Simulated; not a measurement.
Sr2HN (R-3m) from a database of computed structures, relaxed with r2SCAN, was run under altered settings. All numbers are computed, without spin polarisation but where a row says otherwise.

```
CELL_PARAMETERS angstrom
1.90284 1.09860 6.31133
-1.90284 1.09860 6.31133
0.00000 -2.19721 6.31133
ATOMIC_POSITIONS crystal
Sr 0.76152 0.76152 0.76152
Sr 0.23848 0.23848 0.23848
H 0.00000 0.00000 0.00000
N 0.50000 0.50000 0.50000
```

The base run's other keys:
```yaml
kpoints:
  mp_grid: { grid: [4, 4, 4] }
hamiltonian:
  xc: hse06
scf:
  occupations: { method: fixed }
  n_extra_bands: 5
```

It takes 15 iterations with 1545 plane waves at 420 eV and 13 k points, and leaves a mean stress of -0.32 GPa. The gap over this mesh is 2.719 eV. It ran on 4 threads of Arm Neoverse N1, on a shared host.

Outcomes, with energy and stress as changes against the base:
```csv
setting,outcome,ΔF (meV/atom),Δ mean stress (GPa),gap on the mesh (eV),iterations,wall time
"PBE hybrid, exx coeff 0.2, omega 0.5 1/Å",converged,–,+0.4,2.153,16,20 s
"PBE hybrid, exx coeff 0.75, omega 0.1 1/Å",converged,–,-2.1,5.740,26,25 s
"PBE hybrid, exx coeff 0.5, omega 0.1 1/Å",converged,–,-1.1,4.350,24,24 s
"PBE hybrid, exx coeff -0.2, omega 0.5 1/Å",refused,–,–,–,–,0.04 s
scf.eigensolver.kind: dense,cut off,–,–,–,9,2.6 min
```
A dash marks a value that wasn't obtained or can't be compared. «Cut off» means the job's short time limit, which needn't be the setting's fault. Stress is positive in compression. The base took 21 s.

- PBE hybrid, exx coeff 0.2, omega 0.5 1/Å. That is 20 % exact exchange, screened with ω = 0.5 1/Å, against HSE06's 25 % screened at 0.208 1/Å. The mean stress moves by +0.4 GPa and the gap on the mesh by -0.565 eV (to 2.153). Totals of different functionals aren't comparable.
- PBE hybrid, exx coeff 0.75, omega 0.1 1/Å. That is 75 % exact exchange, screened with ω = 0.1 1/Å, against HSE06's 25 % screened at 0.208 1/Å. The mean stress moves by -2.1 GPa and the gap on the mesh by +3.021 eV (to 5.740). Totals of different functionals aren't comparable. The program warns that on this mesh the truncation of the exchange isn't bounded, so part of the change can be an error of the mesh.
- PBE hybrid, exx coeff 0.5, omega 0.1 1/Å. That is 50 % exact exchange, screened with ω = 0.1 1/Å, against HSE06's 25 % screened at 0.208 1/Å. The mean stress moves by -1.1 GPa and the gap on the mesh by +1.631 eV (to 4.350). Totals of different functionals aren't comparable. The program warns that on this mesh the truncation of the exchange isn't bounded, so part of the change can be an error of the mesh.
- PBE hybrid, exx coeff -0.2, omega 0.5 1/Å. The input is refused before any iteration. Error: invalid value for `hamiltonian.xc.exx.coeff`: must be finite and in (0, 1]; got -0.2
- scf.eigensolver.kind: dense. It was cut off at its time limit, after 9 iterations (the base needs 15). Error: SIGTERM received: cancelled by the caller after 5 completed SCF iterations

The program warns that its thresholds are loose for a hybrid's stress.

The meshes of the hybrids are coarse, so their gaps aren't converged to the digits shown.
